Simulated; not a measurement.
# CaTl (Pm-3m) under several functionals

Plane-wave DFT with scalar-relativistic PAW potentials. The same structure was relaxed (cell and atoms, symmetry kept) in separate runs at each level. No spin polarisation.

```tsv
level	cutoff (eV)	k mesh	V (Å³/atom)	a (Å)	B0 (GPa)
LDA	420	12×12×12	26.428	3.753	–
PBEsol	420	12×12×12	27.849	3.819	–
PBE+D3(BJ)	420	12×12×12	28.027	3.827	–
PBE	420	12×12×12	29.655	3.900	31
```

Task: Where does r2SCAN (500 eV, k mesh 12×12×12) fall?

Result: V (Å³/atom) 28.633, a (Å) 3.854. Its volume is between those of PBE+D3(BJ) and PBE. The usual order of volumes, LDA < PBEsol < PBE, holds here (26.428, 27.849, 29.655 Å³/atom). As a rule LDA overbinds; PBEsol, built on the gradient expansion of slowly varying densities, lies between LDA and PBE; PBE's stronger gradient term for exchange weakens bonds. Adding D3 to PBE changes the volume by -5.5 %; the term is attractive, so it pulls cells in. In metals the pairwise form ignores screening by the conduction electrons and often pulls in too far. r2SCAN lies 3.4 % under PBE in volume.

Spin–orbit coupling is left out, which can shift energies with elements as heavy as these.

Cost: 12 of the runs behind this (inputs of 2 atoms) needed 3.1 to 49 s of wall time each (median 3.7 s), on 1 to 4 threads of various Arm Neoverse and Intel Xeon processors (where recorded). Some hosts were shared, and the program was a development build.
